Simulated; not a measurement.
# Zn4InGaO7: gradients and densities at the nuclei

Wanted: quadrupolar parameters for every site of Zn4InGaO7, with a sense of how robust they are. The cell is a computed entry of the Materials Project. Planned: a single point, then r2SCAN.

Method: DFT, PBE, plane-wave PAW, default files, scalar-relativistic, as far as a step names no other.

1 further run of the same task is left out (it didn't finish).

### Step 1. The structure to begin with

It takes space group P6_3/mmc (No. 194, hexagonal). Conventional cell: a = 3.328 Å, b = 3.328 Å, c = 33.396 Å, α = 90.00°, β = 90.00°, γ = 120.00°. Zn (site symmetry 3m) is surrounded by 4 O at 1.98 to 2.02 Å. Zn (site symmetry 3m) is surrounded by 4 O at 2.00 to 2.02 Å. In (site symmetry -3m) has 6 O at 2.21 Å as nearest neighbours. Around Ga (site symmetry -6m2) lie 5 O at 1.92 to 2.00 Å. Around O (site symmetry 3m) lie 1 Zn at 1.98 Å and 3 In at 2.21 Å. O (site symmetry 3m) has 4 Zn at 2.00 to 2.02 Å as nearest neighbours. O (site symmetry 3m) is surrounded by 1 Ga at 2.00 Å and 3 Zn at 2.02 Å. O (site symmetry -6m2) has 3 Ga at 1.92 Å as nearest neighbours.

Structure file:

```
CELL_PARAMETERS angstrom
3.32781 0.00000 0.00000
-1.66391 2.88197 0.00000
0.00000 0.00000 33.39609
ATOMIC_POSITIONS crystal
Zn 0.33333 0.66667 0.90777
Zn 0.66667 0.33333 0.09223
Zn 0.66667 0.33333 0.40777
Zn 0.33333 0.66667 0.59223
Zn 0.00000 0.00000 0.82895
Zn 0.00000 0.00000 0.17105
Zn 0.00000 0.00000 0.32895
Zn 0.00000 0.00000 0.67105
In 0.00000 0.00000 0.00000
In 0.00000 0.00000 0.50000
Ga 0.33333 0.66667 0.75000
Ga 0.66667 0.33333 0.25000
O 0.33333 0.66667 0.96720
O 0.66667 0.33333 0.03280
O 0.66667 0.33333 0.46720
O 0.33333 0.66667 0.53280
O 0.00000 0.00000 0.88890
O 0.00000 0.00000 0.11110
O 0.00000 0.00000 0.38890
O 0.00000 0.00000 0.61110
O 0.33333 0.66667 0.81001
O 0.66667 0.33333 0.18999
O 0.66667 0.33333 0.31001
O 0.33333 0.66667 0.68999
O 0.00000 0.00000 0.75000
O 0.00000 0.00000 0.25000
```

### Step 2. Single point at the given positions

File input.yaml:

```yaml
crystal:
  lattice:
    - [3.3278137995, 0.0, 0.0]
    - [-1.6639068997, 2.8819712894, 0.0]
    - [0.0, 0.0, 33.396091]
  atoms:
    - { symbol: Zn, position: [0.3333333333, 0.6666666667, 0.907773] }
    - { symbol: Zn, position: [0.6666666667, 0.3333333333, 0.092227] }
    - { symbol: Zn, position: [0.6666666667, 0.3333333333, 0.407773] }
    - { symbol: Zn, position: [0.3333333333, 0.6666666667, 0.592227] }
    - { symbol: Zn, position: [0.0, 0.0, 0.828948] }
    - { symbol: Zn, position: [0.0, 0.0, 0.171052] }
    - { symbol: Zn, position: [0.0, 0.0, 0.328948] }
    - { symbol: Zn, position: [0.0, 0.0, 0.671052] }
    - { symbol: In, position: [0.0, 0.0, 0.0] }
    - { symbol: In, position: [0.0, 0.0, 0.5] }
    - { symbol: Ga, position: [0.3333333333, 0.6666666667, 0.75] }
    - { symbol: Ga, position: [0.6666666667, 0.3333333333, 0.25] }
    - { symbol: O, position: [0.3333333333, 0.6666666667, 0.967201] }
    - { symbol: O, position: [0.6666666667, 0.3333333333, 0.032799] }
    - { symbol: O, position: [0.6666666667, 0.3333333333, 0.467201] }
    - { symbol: O, position: [0.3333333333, 0.6666666667, 0.532799] }
    - { symbol: O, position: [0.0, 0.0, 0.888896] }
    - { symbol: O, position: [0.0, 0.0, 0.111104] }
    - { symbol: O, position: [0.0, 0.0, 0.388896] }
    - { symbol: O, position: [0.0, 0.0, 0.611104] }
    - { symbol: O, position: [0.3333333333, 0.6666666667, 0.810013] }
    - { symbol: O, position: [0.6666666667, 0.3333333333, 0.189987] }
    - { symbol: O, position: [0.6666666667, 0.3333333333, 0.310013] }
    - { symbol: O, position: [0.3333333333, 0.6666666667, 0.689987] }
    - { symbol: O, position: [0.0, 0.0, 0.75] }
    - { symbol: O, position: [0.0, 0.0, 0.25] }
kpoints:
  mp_grid: { grid: [8, 8, 1] }
scf:
  occupations: { method: fermi_dirac, width: 0.02 }
hamiltonian:
  xc: pbe
  pseudopotentials: { kind: paw }
output:
  forces: true
  stress: true
  populations: true
  efg:
    quadrupole_moments_barn: { Zn: 0.122, In: 0.772, Ga: 0.107, O: -0.02558 }
    contact_densities: true
```

Started as:

```sh
dft run input.yaml --threads 1 --pin off --max-ram 2560MiB --backend cpu --events-out ev --progress --plain --runs-dir out
```

What it wrote:

```text
Warning: RAYON_NUM_THREADS=1 ignored (pool sized by the plan → 1); use --threads N
In: output.efg is read without spin–orbit coupling, which moves field gradients at and beside such atoms by some per cent and up to a factor of two; PAW files take it under magnetization.noncollinear and magnetization.spin_orbit
Engine: dft, x86_64-unknown-linux-gnu
Pseudopotentials: kind: paw
Pseudopotential: Zn, paw, valence charge 12, recommended cutoff 420 eV (normal), Zn.paw
Pseudopotential: In, paw, valence charge 13, recommended cutoff 420 eV (normal), In.paw
Pseudopotential: Ga, paw, valence charge 13, recommended cutoff 420 eV (normal), Ga.paw
Pseudopotential: O, paw, valence charge 6, recommended cutoff 420 eV (normal), O.paw
Functional definition: PBE
  parameter kappa = 0.804
  parameter beta = 0.06672455060314922
  exchange = pbe_x(kappa = kappa, mu = beta*pi^2/3)
  correlation = pbe_c(beta = beta)
Crystal: 26 atoms, lattice volume = 320.291 Å³
Basis set: ecut = 420 eV, 6339 PW (Γ), exchange–correlation on 48×48×450 points (8 copies of the dense FFT grid, shifted against one another)
Bands: 142, of which v1, the nominal top of the filled ones, is band 116 counted from 1 (115 counted from 0)
Symmetry: 24 space group operations
Space group: P63/mmc (ITA 194), of the structure as read, at distance tolerance 6.8e-5 Å
k-points: 10 of 64
Non-local potential: Zn, projectors of the file, l = 0: 2, l = 1: 2, l = 2: 3, l = 3: 1
Non-local potential: In, projectors of the file, l = 0: 2, l = 1: 2, l = 2: 2, l = 3: 2
Non-local potential: Ga, projectors of the file, l = 0: 2, l = 1: 2, l = 2: 3, l = 3: 1
Non-local potential: O, projectors of the file, l = 0: 2, l = 1: 2, l = 2: 1
PAW form: soft (Blöchl's): semilocal exchange-correlation on the pseudo side does not see the compensation charge
PAW one-centre angular grid: Zn, 590 points (default); XC on 64 Gauss nodes
PAW one-centre angular grid: In, 590 points (default); XC on 64 Gauss nodes
PAW one-centre angular grid: Ga, 590 points (default); XC on 64 Gauss nodes
PAW one-centre angular grid: O, 110 points (default); XC on 64 Gauss nodes
Initial density: superposition of atomic densities (neutral atoms: chi_scale 0, normalization atom), corrected by the library's trained network
Initial wavefunctions: pseudopotential atomic-orbital guess
Functional: x = pbe(κ = 0.804, μ = 0.2195149727645171), c = pbe(β = 0.06672455060314922)
SCF iter   1: F=—  HF=-53263.225607 eV  |F-HF|=—  |Δ(HF+E_count)|=         —  Δρ=1.97e-3  dr2=4.33e-2  ethr=1.77e-3  ⟨swp⟩=6.0  Hψ=5200  notcnv=0  defer=4
preconditioner: auto → Resta (q_TF=auto, 2.586 Å⁻¹)  ε∞=6.1  [insulator: Δε(μ)=0.963 eV  Ē_g=14.014 eV  σ=0.020 eV  W_gap=1.00  n_scr=116 (ndim 8)  ℏωp=31.6 eV  f_vac=0.047  D(μ)=0.00/eV (n_scr^D=0)  ε∞_Penn≈6.1]
SCF iter   2: F=—  HF=-53263.226512 eV  |F-HF|=—  |Δ(HF+E_count)|=   9.05e-4  Δρ=1.01e-3  dr2=1.43e-2  ethr=1.87e-5  ⟨swp⟩=2.2  Hψ=2529  notcnv=0  defer=186
SCF iter   3: F=—  HF=-53263.224695 eV  |F-HF|=—  |Δ(HF+E_count)|=   1.82e-3  Δρ=7.95e-4  dr2=3.26e-3  ethr=6.15e-6  ⟨swp⟩=2.0  Hψ=2088  notcnv=0  defer=186
SCF iter   4: F=—  HF=-53263.223909 eV  |F-HF|=—  |Δ(HF+E_count)|=   7.86e-4  Δρ=2.12e-4  dr2=1.64e-4  ethr=1.41e-6  ⟨swp⟩=2.0  Hψ=2090  notcnv=0  defer=186
SCF iter   5: F=—  HF=-53263.223885 eV  |F-HF|=—  |Δ(HF+E_count)|=   2.47e-5  Δρ=1.23e-4  dr2=4.35e-5  ethr=7.06e-8  ⟨swp⟩=2.0  Hψ=2050  notcnv=0  defer=186
SCF iter   6: F=—  HF=-53263.223639 eV  |F-HF|=—  |Δ(HF+E_count)|=   2.46e-4  Δρ=4.60e-5  dr2=7.34e-6  ethr=1.88e-8  ⟨swp⟩=2.0  Hψ=2267  notcnv=0  defer=190
SCF iter   7: F=—  HF=-53263.223638 eV  |F-HF|=—  |Δ(HF+E_count)|=   1.33e-6  Δρ=2.09e-5  dr2=1.34e-6  ethr=3.17e-9  ⟨swp⟩=2.0  Hψ=2057  notcnv=0  defer=190
SCF iter   8: F=—  HF=-53263.223638 eV  |F-HF|=—  |Δ(HF+E_count)|=   2.76e-7  Δρ=9.74e-6  dr2=3.50e-7  ethr=5.76e-10  ⟨swp⟩=2.0  Hψ=2388  notcnv=0  defer=190
SCF iter   9: F=-53263.223638 eV  HF=-53263.223638 eV  |F-HF|=2.02e-8  |Δ(HF+E_count)|=   1.68e-7  Δρ=2.52e-6  dr2=2.41e-8  ethr=4.31e-11  ⟨swp⟩=10.4  Hψ=6720  notcnv=0
SCF 1 converged in 9 iterations: F = -53263.223638 eV  dr2 = 2.41e-8
SCF converged after 9 iterations
Free energy (F): -53263.223638 eV
Harris-Foulkes:  -53263.223638 eV  (|F-HF|=2.02e-8)
Internal energy: -53263.223638 eV  (E = F + TS)
E sigma→0 (E₀):  -53263.223638 eV
Fermi energy:    7.699385 eV
--- Per-component energies (eV) ---
  E_band       = 113.102768
  E_kinetic    = 4210.219605
  E_local      = -24824.560469  (includes V_loc(G=0)·N_el)
  E_nonlocal   = 7239.005035
  E_hartree    = 10365.422817
  E_xc         = -2680.004260
  E_vxc        = -2025.767454  (∫ρ·V_xc dr)
  E_paw        = -29191.396564  (= ΣΔE_a)
  E_vpaw       = -5216.664265  (= ΣTr[D̂ρ^β])
  E_aug_tail   = 0.030346  (compensation charges beyond the density's cutoff)
  E_ewald      = -18381.940148
  E_smearing   = -0.000000  (= −TS)
  E_closure    = 0.000000  (closes the sum)
  Σ components = -53263.223638   (vs F -53263.223638, Δ=0.00e0)
--- Forces (eV/Å), atoms counted from 1 ---
  atom   1  Zn     0.00000000     0.00000000    -0.03424997
  atom   2  Zn     0.00000000    -0.00000000     0.03424997
  atom   3  Zn     0.00000000    -0.00000000    -0.03424997
  atom   4  Zn     0.00000000     0.00000000     0.03424997
  atom   5  Zn     0.00000000    -0.00000000    -0.02238799
  atom   6  Zn     0.00000000     0.00000000     0.02238799
  atom   7  Zn    -0.00000000     0.00000000    -0.02238799
  atom   8  Zn     0.00000000    -0.00000000     0.02238799
  atom   9  In     0.00000000     0.00000000     0.00000000
  atom  10  In     0.00000000     0.00000000    -0.00000000
  atom  11  Ga     0.00000000     0.00000000     0.00000000
  atom  12  Ga    -0.00000000    -0.00000000    -0.00000000
  atom  13  O      0.00000000     0.00000000    -0.04686899
  atom  14  O     -0.00000000    -0.00000000     0.04686899
  atom  15  O      0.00000000    -0.00000000    -0.04686899
  atom  16  O      0.00000000     0.00000000     0.04686899
  atom  17  O     -0.00000000     0.00000000    -0.03212913
  atom  18  O      0.00000000    -0.00000000     0.03212913
  atom  19  O      0.00000000    -0.00000000    -0.03212913
  atom  20  O     -0.00000000     0.00000000     0.03212913
  atom  21  O     -0.00000000    -0.00000000     0.04171787
  atom  22  O      0.00000000     0.00000000    -0.04171787
  atom  23  O      0.00000000     0.00000000     0.04171787
  atom  24  O     -0.00000000    -0.00000000    -0.04171787
  atom  25  O     -0.00000000     0.00000000     0.00000000
  atom  26  O     -0.00000000    -0.00000000    -0.00000000
  max |Σ_I F_I| component: 1.61e-16 eV/Å
--- Stress (GPa, compression-positive) ---
       -0.584225      -0.000000      -0.000000
       -0.000000      -0.584225      -0.000000
       -0.000000      -0.000000      -0.769957
  P = ⅓ Tr σ = -0.6461 GPa (-6.461 kbar)
--- PAW observables at the nuclei: V_zz in 10²¹ V/m², potentials from the cell's mean, atoms counted from 1 ---
  atom   1  Zn V_zz =    -0.344592   η = 0.0000   by run symmetry: allowed   C_q = -1.0165 MHz
            electrostatic potential = -3945.230764 V   contact ρ = 166590.183183 e/Å³
  atom   2  Zn V_zz =    -0.344592   η = 0.0000   by run symmetry: allowed   C_q = -1.0165 MHz
            electrostatic potential = -3945.230764 V   contact ρ = 166590.183183 e/Å³
  atom   3  Zn V_zz =    -0.344592   η = 0.0000   by run symmetry: allowed   C_q = -1.0165 MHz
            electrostatic potential = -3945.230764 V   contact ρ = 166590.183183 e/Å³
  atom   4  Zn V_zz =    -0.344592   η = 0.0000   by run symmetry: allowed   C_q = -1.0165 MHz
            electrostatic potential = -3945.230764 V   contact ρ = 166590.183183 e/Å³
  atom   5  Zn V_zz =    -0.658331   η = 0.0000   by run symmetry: allowed   C_q = -1.9420 MHz
            electrostatic potential = -3945.195021 V   contact ρ = 166589.741137 e/Å³
  atom   6  Zn V_zz =    -0.658331   η = 0.0000   by run symmetry: allowed   C_q = -1.9420 MHz
            electrostatic potential = -3945.195021 V   contact ρ = 166589.741137 e/Å³
  atom   7  Zn V_zz =    -0.658331   η = 0.0000   by run symmetry: allowed   C_q = -1.9420 MHz
            electrostatic potential = -3945.195021 V   contact ρ = 166589.741137 e/Å³
  atom   8  Zn V_zz =    -0.658331   η = 0.0000   by run symmetry: allowed   C_q = -1.9420 MHz
            electrostatic potential = -3945.195021 V   contact ρ = 166589.741137 e/Å³
  atom   9  In V_zz =    +6.937284   η = 0.0000   by run symmetry: allowed   C_q = +129.4974 MHz
            electrostatic potential = -7938.457423 V   contact ρ = 1132928.922035 e/Å³
  atom  10  In V_zz =    +6.937284   η = 0.0000   by run symmetry: allowed   C_q = +129.4974 MHz
            electrostatic potential = -7938.457423 V   contact ρ = 1132928.922035 e/Å³
  atom  11  Ga V_zz =    -3.956895   η = 0.0000   by run symmetry: allowed   C_q = -10.2375 MHz
            electrostatic potential = -4131.992218 V   contact ρ = 187385.977036 e/Å³
  atom  12  Ga V_zz =    -3.956895   η = 0.0000   by run symmetry: allowed   C_q = -10.2375 MHz
            electrostatic potential = -4131.992218 V   contact ρ = 187385.977036 e/Å³
  atom  13  O  V_zz =    +1.213120   η = 0.0000   by run symmetry: allowed   C_q = -0.7503 MHz
            electrostatic potential = -624.396801 V   contact ρ = 2158.019989 e/Å³
  atom  14  O  V_zz =    +1.213120   η = 0.0000   by run symmetry: allowed   C_q = -0.7503 MHz
            electrostatic potential = -624.396801 V   contact ρ = 2158.019989 e/Å³
  atom  15  O  V_zz =    +1.213120   η = 0.0000   by run symmetry: allowed   C_q = -0.7503 MHz
            electrostatic potential = -624.396801 V   contact ρ = 2158.019989 e/Å³
  atom  16  O  V_zz =    +1.213120   η = 0.0000   by run symmetry: allowed   C_q = -0.7503 MHz
            electrostatic potential = -624.396801 V   contact ρ = 2158.019989 e/Å³
  atom  17  O  V_zz =    -0.386959   η = 0.0000   by run symmetry: allowed   C_q = +0.2393 MHz
            electrostatic potential = -624.193587 V   contact ρ = 2157.220956 e/Å³
  atom  18  O  V_zz =    -0.386959   η = 0.0000   by run symmetry: allowed   C_q = +0.2393 MHz
            electrostatic potential = -624.193587 V   contact ρ = 2157.220956 e/Å³
  atom  19  O  V_zz =    -0.386959   η = 0.0000   by run symmetry: allowed   C_q = +0.2393 MHz
            electrostatic potential = -624.193587 V   contact ρ = 2157.220956 e/Å³
  atom  20  O  V_zz =    -0.386959   η = 0.0000   by run symmetry: allowed   C_q = +0.2393 MHz
            electrostatic potential = -624.193587 V   contact ρ = 2157.220956 e/Å³
  atom  21  O  V_zz =    +1.543007   η = 0.0000   by run symmetry: allowed   C_q = -0.9544 MHz
            electrostatic potential = -624.221032 V   contact ρ = 2157.395008 e/Å³
  atom  22  O  V_zz =    +1.543007   η = 0.0000   by run symmetry: allowed   C_q = -0.9544 MHz
            electrostatic potential = -624.221032 V   contact ρ = 2157.395008 e/Å³
  atom  23  O  V_zz =    +1.543007   η = 0.0000   by run symmetry: allowed   C_q = -0.9544 MHz
            electrostatic potential = -624.221032 V   contact ρ = 2157.395008 e/Å³
  atom  24  O  V_zz =    +1.543007   η = 0.0000   by run symmetry: allowed   C_q = -0.9544 MHz
            electrostatic potential = -624.221032 V   contact ρ = 2157.395008 e/Å³
  atom  25  O  V_zz =   -10.740073   η = 0.0000   by run symmetry: allowed   C_q = +6.6430 MHz
            electrostatic potential = -623.739249 V   contact ρ = 2156.851005 e/Å³
  atom  26  O  V_zz =   -10.740073   η = 0.0000   by run symmetry: allowed   C_q = +6.6430 MHz
            electrostatic potential = -623.739249 V   contact ρ = 2156.851005 e/Å³
--- Band table (eV; the first three rows and the last of 10) ---
  k-point 0: bands = ["-11.6944", "-11.6944", "-10.5264", "-10.5253", "-10.1849", "-10.1641", "-10.1315", "-10.1098", "-9.8387", "-9.8353", "-9.7619", "-9.7555", "-9.3884", "-9.3875", "-6.5366", "-6.5366", "-6.5366", "-6.5366", "-6.1135", "-6.1135", "-6.1135", "-6.1135", "-5.6634", "-5.6634", "-5.5149", "-5.5149", "-5.5149", "-5.5149", "-5.4173", "-5.4173", "-5.1738", "-5.1738", "-5.1738", "-5.1738", "1.6357", "1.6460", "1.7694", "1.7758", "1.9737", "1.9856", "1.9856", "1.9857", "1.9857", "2.0007", "2.0112", "2.0112", "2.0112", "2.0112", "2.0937", "2.0937", "2.0940", "2.0940", "2.1018", "2.1018", "2.1021", "2.1021", "2.1060", "2.2592", "2.2856", "2.4332", "2.9860", "2.9860", "2.9920", "2.9920", "2.9926", "2.9926", "2.9997", "2.9997", "3.0707", "3.0707", "3.0788", "3.0788", "3.0791", "3.0791", "3.0861", "3.0861", "3.1613", "3.1991", "4.2462", "4.3549", "4.4704", "4.4704", "4.4704", "4.4704", "4.5133", "4.7458", "5.0462", "5.3241", "5.8876", "5.8876", "5.8880", "5.8880", "5.9031", "6.3187", "6.4124", "6.4124", "6.4139", "6.4139", "6.5329", "6.7611", "6.7611", "6.7722", "6.7722", "6.7848", "6.7848", "6.7940", "6.7940", "6.9256", "7.1800", "7.1800", "7.1865", "7.1865", "7.2011", "7.2011", "7.2069", "7.2069", "8.1603", "8.7075", "8.8068", "9.7092", "9.7957", "10.7160", "10.7474", "11.3213", "11.9890", "12.0949", "12.2307", "12.2892", "12.9076", "12.9427", "16.1716", "16.2311", "16.3698", "16.4597", "17.1735", "17.1735", "17.1735", "17.1735", "18.2843", "18.2949", "18.4821", "18.6272"]
[... 3 lines left out ...]
--- Löwdin populations: 26 sites ---
  site symbol       q [e]
     0     Zn     10.5641
     1     Zn     10.5641
     2     Zn     10.5641
     3     Zn     10.5641
     4     Zn     10.5596
     5     Zn     10.5596
     6     Zn     10.5596
     7     Zn     10.5596
     8     In     11.9058
     9     In     11.9058
    10     Ga     12.0795
    11     Ga     12.0795
    12      O      6.8628
    13      O      6.8628
    14      O      6.8628
    15      O      6.8628
    16      O      7.2246
    17      O      7.2246
    18      O      7.2246
    19      O      7.2246
    20      O      7.0566
    21      O      7.0566
    22      O      7.0566
    23      O      7.0566
    24      O      6.6887
    25      O      6.6887
  spilling = 0.006818 (of n_electrons = 232.000000)
```

Run time: 53 s. Hardware: 1 thread of Intel Xeon Platinum 8259CL at 2.50GHz (Skylake/Cascade Lake), shared host; peak memory 0.97 GiB.

The run ends with gap on the mesh 0.95 eV, largest force 0.047 eV/Å, pressure -0.6 GPa.

Site by site (atoms counted from 1):

```tsv
site	atoms	first shell	V_zz (10²¹ V/m²)	η	C_Q (MHz)
Zn1	1, 2, 3, 4	4 O at 1.98–2.02 Å; also 1 O at 3.26 Å	-0.34	0.00	-1.02 (⁶⁷Zn)
Zn5	5, 6, 7, 8	4 O at 2.00–2.02 Å; also 1 O at 2.64 Å	-0.66	0.00	-1.94 (⁶⁷Zn)
In	9, 10	6 O at 2.21 Å	6.94	0.00	129 (¹¹⁵In)
Ga	11, 12	5 O at 1.92–2.00 Å	-3.96	0.00	-10.2 (⁷¹Ga)
O13	13, 14, 15, 16	1 Zn at 1.98 Å, 3 In at 2.21 Å	1.21	0.00	-0.750 (¹⁷O)
O17	17, 18, 19, 20	4 Zn at 2.00–2.02 Å	-0.39	0.00	0.239 (¹⁷O)
O21	21, 22, 23, 24	1 Ga at 2.00 Å, 3 Zn at 2.02 Å; also 1 Zn at 3.26 Å	1.54	0.00	-0.954 (¹⁷O)
O25	25, 26	3 Ga at 1.92 Å; also 2 Zn at 2.64 Å	-10.74	0.00	6.64 (¹⁷O)
```

V_zz is the principal component of the electric field gradient with the largest magnitude, η = (V_xx − V_yy)/V_zz and C_Q = eQV_zz/h. Nuclear quadrupole moments: year-2017 set (Pyykkö).

Direction of the V_zz axis (Cartesian unit vector):

```
site  atom     x     y     z
 Zn1     1  0.00  0.00  1.00
 Zn5     5  0.00  0.00  1.00
  In     9  0.00  0.00  1.00
  Ga    11  0.00  0.00  1.00
 O13    13  0.00  0.00  1.00
 O17    17  0.00  0.00  1.00
 O21    21  0.00  0.00  1.00
 O25    25  0.00  0.00  1.00
```

(Continued in part 2 of 2.)
